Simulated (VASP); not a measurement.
# ZrO2 (Fm-3m) in VASP: single point with PBE0

Aim: the single point of ZrO2 with PBE0.

Everything below comes from runs of VASP 6.6.1. Logs are shortened: lines on timing, memory, paths and dates and some standing lists are left out, and cuts for length are marked.

### Step 1. The crystal as given

Symmetry: Fm-3m, No. 225, cubic system. Conventional cell: a = 5.066 Å, b = 5.066 Å, c = 5.066 Å, α = 90.00°, β = 90.00°, γ = 90.00°. Zr (site symmetry m-3m) is surrounded by 8 O at 2.19 Å. O (site symmetry -43m) is surrounded by 4 Zr at 2.19 Å.

Measurements of this composition are mostly on another form, of space group No. 14.

### Step 2. Single point, PBE0

Contents of POSCAR:

```
ZrO2
1.0
    0.0000000000      2.5328900000      2.5328900000
    2.5328900000      0.0000000000      2.5328900000
    2.5328900000      2.5328900000      0.0000000000
Zr O
1 2
Direct
    0.0000000000      0.0000000000      0.0000000000
    0.2500000000      0.2500000000      0.2500000000
    0.7500000000      0.7500000000      0.7500000000
```

Contents of INCAR.step1:

```
SYSTEM = ZrO2
  PREC = Accurate
  ENCUT = 520
  EDIFF = 1E-5
  ISMEAR = 0
  SIGMA = 0.02
  LREAL = .FALSE.
  LASPH = .TRUE.
  NELM = 60
  ALGO = Normal
  ISIF = 2
  LWAVE = .TRUE.
  NBANDS = 19
  GGA = PE
```

Contents of INCAR.step2:

```
SYSTEM = ZrO2
  PREC = Accurate
  ENCUT = 520
  EDIFF = 1E-7
  ISMEAR = 0
  SIGMA = 0.02
  LREAL = .FALSE.
  LASPH = .TRUE.
  NELM = 60
  ALGO = Normal
  ISIF = 2
  LWAVE = .FALSE.
  LCHARG = .TRUE.
  GGA = PE
  LHFCALC = .TRUE.
  AEXX = 0.25
  PRECFOCK = Fast
  HFRCUT = -1
  LELF = .TRUE.
  LVHAR = .TRUE.
  NBANDS = 19
  ISTART = 1
```

Contents of KPOINTS:

```
Automatic mesh
0
G
  6 6 6
  0 0 0
```

Potentials or basis: VASP PAW PBE potentials, release 64 (Zr_sv, O).

Started as:

```sh
> cat potpaw_PBE.64/Zr_sv/POTCAR potpaw_PBE.64/O/POTCAR > POTCAR
> cp INCAR.step1 INCAR
> mpirun -np 1 vasp_std > vasp.out
> cp INCAR.step2 INCAR
> mpirun -np 1 vasp_std > vasp.out
```

OUTCAR:

```text
SYSTEM = ZrO2
   PREC = Accurate
   ENCUT = 520
   EDIFF = 1E-7
   ISMEAR = 0
   LREAL = .FALSE.
   LASPH = .TRUE.
   NELM = 60
   ISIF = 2
   GGA = PE
   LHFCALC = .TRUE.
   AEXX = 0.25
   PRECFOCK = Fast
   ISTART = 1

 ion  position               nearest neighbor table
   1  0.000  0.000  0.000-   3 2.19   3 2.19   3 2.19   2 2.19   3 2.19   2 2.19   2 2.19   2 2.19

   2  0.250  0.250  0.250-   1 2.19   1 2.19   1 2.19   1 2.19
   3  0.750  0.750  0.750-   1 2.19   1 2.19   1 2.19   1 2.19

  LATTYP: Found a face centered cubic cell.
 ALAT       =     5.0657800000

  Lattice vectors:

 A1 = (   0.0000000000,   2.5328900000,   2.5328900000)
 A2 = (   2.5328900000,   0.0000000000,   2.5328900000)
 A3 = (   2.5328900000,   2.5328900000,   0.0000000000)

Analysis of symmetry for initial positions (statically):
=====================================================================
 Subroutine PRICEL returns:
 Original cell was already a primitive cell.

 Routine SETGRP: Setting up the symmetry group for a
 face centered cubic supercell.

 Subroutine GETGRP returns: Found 48 space group operations
 (whereof 48 operations were pure point group operations)
 out of a pool of 48 trial point group operations.

The static configuration has the point symmetry O_h .

Analysis of symmetry for dynamics (positions and initial velocities):
=====================================================================
 Subroutine PRICEL returns:
 Original cell was already a primitive cell.

 Routine SETGRP: Setting up the symmetry group for a
 face centered cubic supercell.

 Subroutine GETGRP returns: Found 48 space group operations
 (whereof 48 operations were pure point group operations)
 out of a pool of 48 trial point group operations.

The dynamic configuration has the point symmetry O_h .

 Subroutine INISYM returns: Found 48 space group operations
 (whereof 48 operations are pure point group operations),
 and found     1 'primitive' translations

----------------------------------------------------------------------------------------

                                     Primitive cell

  volume of cell :      32.4997

  direct lattice vectors                    reciprocal lattice vectors
     0.000000000  2.532890000  2.532890000    -0.197402967  0.197402967  0.197402967
     2.532890000  0.000000000  2.532890000     0.197402967 -0.197402967  0.197402967
     2.532890000  2.532890000  0.000000000     0.197402967  0.197402967 -0.197402967

  length of vectors
     3.582047390  3.582047390  3.582047390     0.341911968  0.341911968  0.341911968

  position of ions in fractional coordinates (direct lattice)
     0.000000000  0.000000000  0.000000000
     0.250000000  0.250000000  0.250000000
     0.750000000  0.750000000  0.750000000

  ion indices of the primitive-cell ions
   primitive index   ion index
                 1           1
                 2           2
                 3           3

----------------------------------------------------------------------------------------

 KPOINTS: Automatic mesh

Automatic generation of k-mesh.
 Grid dimensions read from file:
 generate k-points for:    6    6    6

 Generating k-lattice:

  Cartesian coordinates                     Fractional coordinates (reciprocal lattice)
    -0.032900494  0.032900494  0.032900494     0.166666667  0.000000000  0.000000000
     0.032900494 -0.032900494  0.032900494     0.000000000  0.166666667  0.000000000
     0.032900494  0.032900494 -0.032900494     0.000000000  0.000000000  0.166666667

  Length of vectors
     0.056985328  0.056985328  0.056985328

  Shift w.r.t. Gamma in fractional coordinates (k-lattice)
     0.000000000  0.000000000  0.000000000

 Subroutine IBZKPT returns following result:
 ===========================================

 Found     16 irreducible k-points:

 Following reciprocal coordinates:
            Coordinates               Weight
  0.000000  0.000000  0.000000      1.000000
  0.166667  0.000000  0.000000      8.000000
  0.333333  0.000000  0.000000      8.000000
  0.500000  0.000000  0.000000      4.000000
  0.166667  0.166667  0.000000      6.000000
  0.333333  0.166667  0.000000     24.000000
[... 8 lines left out ...]
 -0.333333  0.333333  0.166667     24.000000
 -0.333333  0.500000  0.166667     12.000000
   k-points           NKPTS =     16   k-points in BZ     NKDIM =    216   number of bands    NBANDS=     19
   number of dos      NEDOS =    301   number of ions     NIONS =      3
   total plane-waves  NPLWV =  21952
   dimension x,y,z NGX =    28 NGY =   28 NGZ =   28
   dimension x,y,z NGXF=    56 NGYF=   56 NGZF=   56
   ions per type =               1   2
   NGX,Y,Z   is equivalent  to a cutoff of  13.00, 13.00, 13.00 a.u.
   NGXF,Y,Z  is equivalent  to a cutoff of  25.99, 25.99, 25.99 a.u.
 SYSTEM =  ZrO2
   PREC   = accura    normal or accurate (medium, high low for compatibility)
   ISTART =      1    job   : 0-new  1-cont  2-samecut
   ICHARG =      0    charge: 1-file 2-atom 10-const
   ISPIN  =      1    spin polarized calculation?
   LNONCOLLINEAR =      F non collinear calculations
   LSORBIT =      F    spin-orbit coupling
   LASPH  =      T    aspherical Exc in radial PAW
   ENCUT  =  520.0 eV  38.22 Ry    6.18 a.u.   6.66  6.66  6.66*2*pi/ulx,y,z
   NELM   =     60;   NELMIN=  2; NELMDL=  0     # of ELM steps
   EDIFF  = 0.1E-06   stopping-criterion for ELM
   LREAL  =      F    real-space projection
   EDIFFG = 0.1E-05   stopping-criterion for IOM
   NSW    =      0    number of steps for IOM
   IBRION =     -1    ionic relax: 0-MD 1-quasi-New 2-CG
   NFREE  =      0    steps in history (QN), initial steepest desc. (CG)
   ISIF   =      2    stress and relaxation
   ISYM   =      3    0-nonsym 1-usesym 2-fastsym
   POTIM  = 0.5000    time-step for ionic-motion
   TEBEG  =    0.0;   TEEND  =   0.0 temperature during run
   PSTRESS=    0.0 pullay stress
   NELECT =      24.0000    total number of electrons
   NUPDOWN=      -1.0000    fix difference up-down
   EMIN   =  10.00;   EMAX   =-10.00  energy-range for DOS
   EFERMI =   0.00;   METHOD = LEGACY
   ISMEAR =     0;   SIGMA  =   0.02  broadening in eV -4-tet -1-fermi 0-gaus
   EFERMI_NEDOS =   21; number of points for ismear=-14 and -15
   IALGO  =     38    algorithm
   IMIX   =      1    mixing-type and parameters
     AMIX     =   0.40;   BMIX     =  1.00
     AMIX_MAG =   1.60;   BMIX_MAG =  1.00
  volume/ion in A,a.u.               =      10.83        73.11
  Fermi-wavevector in a.u.,A,eV,Ry     =   1.479741  2.796304 29.791754  2.189632
  Thomas-Fermi vector in A             =   2.593861
   LORBIT       =      0    0 simple, 1 ext, 2 COOP (PROOUT), +10 PAW based schemes
   GGA     = PE    functional components
   LHFCALC =     T    Hartree Fock is set to
   PRECFOCK=fast      Normal, Fast or Accurate (Low or Medium for compatibility)
   ENCUT4O =  -1.0   cutoff for four orbital integrals eV
   NKREDX  =     1    reduce k-point grid by
   NKREDY  =     1    reduce k-point grid by
   NKREDZ  =     1    reduce k-point grid by
   AEXX    =    0.2500 exact exchange contribution
   HFSCREEN=    0.0000 screening length (either q_TF or 0.3 A-1)
   HFSCREENC=   0.0000 screening length for correlation (either q_TF or 0.3 A-1)
   ENCUTFOCK=  -1.0 apply spherical cutoff to Coloumb kernel
   IVDW    =     0    specifies the selected vdW correction
   LEPSILON=     F    determine dielectric tensor
   LRPA    =     F    only Hartree local field effects (RPA)
 non-spin polarized calculation
 Gauss-broadening in eV      SIGMA  =   0.02
  energy-cutoff  :      520.00
  volume of cell :       32.50
 maximum number of plane-waves:       893
 NGX is ok and might be reduce to    28
  NGX = 16; NGY = 16; NGZ = 16

 number of electron      23.9999991 magnetization

 Free energy of the ion-electron system (eV)
  ---------------------------------------------------
  ext. energy  EPLUGINS =         0.00000000
  ---------------------------------------------------
  free energy    TOTEN  =       -36.70176327 eV

  energy without entropy =      -36.70176327  energy(sigma->0) =      -36.70176327

 E-fermi :   6.1534     XC(G=0):  -9.3155

 val. band max:        6.0130422945   @ k =   0.5000   0.5000   0.0000
 cond. band min:      11.7740283956   @ k =   0.0000   0.0000   0.0000
 fundamental gap:      5.7609861011
 Fermi energy:         6.1533662143

 k-point     1 :       0.0000    0.0000    0.0000
  band No.  band energies     occupation
      1     -44.9250      2.00000
      2     -21.3109      2.00000
      3     -21.3109      2.00000
      4     -21.3109      2.00000
      5     -13.9983      2.00000
      6     -11.2250      2.00000
[... 11 lines left out ...]
     18      18.3003      0.00000
     19      22.9610      0.00000

 k-point     2 :       0.1667    0.0000    0.0000
  band No.  band energies     occupation
      1     -44.9109      2.00000
      2     -21.5549      2.00000
      3     -21.3336      2.00000
      4     -21.3336      2.00000
      5     -13.5710      2.00000
      6     -11.4998      2.00000
[... 11 lines left out ...]
     18      17.8612      0.00000
     19      22.5260      0.00000

 k-point     3 :       0.3333    0.0000    0.0000
  band No.  band energies     occupation
      1     -44.8828      2.00000
      2     -21.9857      2.00000
      3     -21.3783      2.00000
      4     -21.3783      2.00000
      5     -12.9914      2.00000
      6     -11.6987      2.00000
[... 11 lines left out ...]
     18      18.0765      0.00000
     19      22.0903      0.00000

 k-point     4 :       0.5000    0.0000    0.0000
  band No.  band energies     occupation
      1     -44.8686      2.00000
      2     -22.1794      2.00000
      3     -21.4006      2.00000
      4     -21.4006      2.00000
      5     -12.9675      2.00000
      6     -11.4915      2.00000
[... 11 lines left out ...]
     18      17.4198      0.00000
     19      23.0295      0.00000

 k-point     5 :       0.1667    0.1667    0.0000
  band No.  band energies     occupation
      1     -44.9063      2.00000
      2     -21.5823      2.00000
      3     -21.3673      2.00000
      4     -21.3673      2.00000
      5     -13.4038      2.00000
      6     -11.6120      2.00000
[... 11 lines left out ...]
     18      17.7032      0.00000
     19      22.7699      0.00000

 k-point     6 :       0.3333    0.1667    0.0000
  band No.  band energies     occupation
      1     -44.8828      2.00000
      2     -21.8939      2.00000
      3     -21.4450      2.00000
      4     -21.4173      2.00000
      5     -12.7646      2.00000
      6     -11.9230      2.00000
[... 11 lines left out ...]
     18      18.2782      0.00000
     19      22.7709      0.00000

 k-point     7 :       0.5000    0.1667    0.0000
  band No.  band energies     occupation
      1     -44.8640      2.00000
      2     -22.0996      2.00000
      3     -21.5540      2.00000
      4     -21.4339      2.00000
      5     -12.6559      2.00000
      6     -11.7025      2.00000
[... 11 lines left out ...]
     18      18.7397      0.00000
     19      23.2355      0.00000

 k-point     8 :      -0.3333    0.1667    0.0000
  band No.  band energies     occupation
      1     -44.8687      2.00000
      2     -22.0305      2.00000
      3     -21.5778      2.00000
      4     -21.4007      2.00000
      5     -12.6400      2.00000
      6     -11.8013      2.00000
[... 80 lines left out ...]
 k-point    12 :      -0.3333    0.3333    0.0000
  band No.  band energies     occupation
      1     -44.8546      2.00000
      2     -21.9423      2.00000
      3     -21.8673      2.00000
      4     -21.4615      2.00000
      5     -12.2686      2.00000
      6     -11.8909      2.00000
[... 11 lines left out ...]
     18      20.1943      0.00000
     19      24.1698      0.00000

 k-point    13 :       0.5000    0.5000    0.0000
  band No.  band energies     occupation
      1     -44.8499      2.00000
      2     -22.2499      2.00000
      3     -21.5319      2.00000
      4     -21.5319      2.00000
      5     -12.5537      2.00000
      6     -11.5515      2.00000
[... 11 lines left out ...]
     18      22.1869      0.00000
     19      22.3340      0.00000

 k-point    14 :       0.5000    0.3333    0.1667
  band No.  band energies     occupation
      1     -44.8640      2.00000
      2     -22.0058      2.00000
      3     -21.6395      2.00000
      4     -21.4543      2.00000
      5     -12.2238      2.00000
      6     -12.1316      2.00000
[... 11 lines left out ...]
     18      19.4628      0.00000
     19      23.6323      0.00000

 k-point    15 :      -0.3333    0.3333    0.1667
  band No.  band energies     occupation
      1     -44.8546      2.00000
      2     -21.9944      2.00000
      3     -21.7906      2.00000
      4     -21.4862      2.00000
      5     -12.2612      2.00000
      6     -11.8984      2.00000
[... 11 lines left out ...]
     18      20.0237      0.00000
     19      24.0462      0.00000

 k-point    16 :      -0.3333    0.5000    0.1667
  band No.  band energies     occupation
      1     -44.8499      2.00000
      2     -22.0847      2.00000
      3     -21.7269      2.00000
      4     -21.5352      2.00000
      5     -12.2848      2.00000
      6     -11.7852      2.00000
[... 11 lines left out ...]
     18      21.1867      0.00000
     19      23.6929      0.00000

------------------------ aborting loop because EDIFF is reached ----------------------------------------

  FORCE on cell =-STRESS in cart. coord.  units (eV):
  Direction    XX          YY          ZZ          XY          YZ          ZX
  --------------------------------------------------------------------------------------
  -------------------------------------------------------------------------------------
  Total        0.2534666      0.2534666      0.2534666      0.0000000      0.0000000      0.0000000
  in kB       12.4954615     12.4954615     12.4954615      0.0000000      0.0000000      0.0000000
  external PRESSURE =      12.4954615 kB  Pullay stress =       0.0000000 kB

 VOLUME and BASIS-vectors are now :
 -----------------------------------------------------------------------------
  energy-cutoff  :      520.00
  volume of cell :       32.50
      direct lattice vectors                 reciprocal lattice vectors
     0.000000000  2.532890000  2.532890000    -0.197402967  0.197402967  0.197402967
     2.532890000  0.000000000  2.532890000     0.197402967 -0.197402967  0.197402967
     2.532890000  2.532890000  0.000000000     0.197402967  0.197402967 -0.197402967

 POSITION                                       TOTAL-FORCE (eV/Angst)
 -----------------------------------------------------------------------------------
      0.00000      0.00000      0.00000        -0.000000     -0.000000      0.000000
      1.26645      1.26645      1.26645         0.000000      0.000000      0.000000
      3.79934      3.79934      3.79934        -0.000000     -0.000000     -0.000000
 -----------------------------------------------------------------------------------
    total drift:                               -0.000000      0.000000     -0.000000

  FREE ENERGIE OF THE ION-ELECTRON SYSTEM (eV)
  ---------------------------------------------------
  free  energy   TOTEN  =       -36.7017632680 eV

  energy  without entropy=      -36.7017632680  energy(sigma->0) =      -36.70176327
```

It took 15 min on 1 thread of Intel Xeon Platinum 8488C (Sapphire Rapids), shared host; peak memory 0.17 GiB.

What came out:

| Item | Value |
| --- | --- |
| Free energy | -36.7018 eV |
| Pressure | 1.2 GPa |
| Band gap on the k mesh | 5.76 eV, indirect (least direct gap 6.18 eV) |

Caveat: the PAW data sets were made with another functional, which shifts forces and pressure a little.
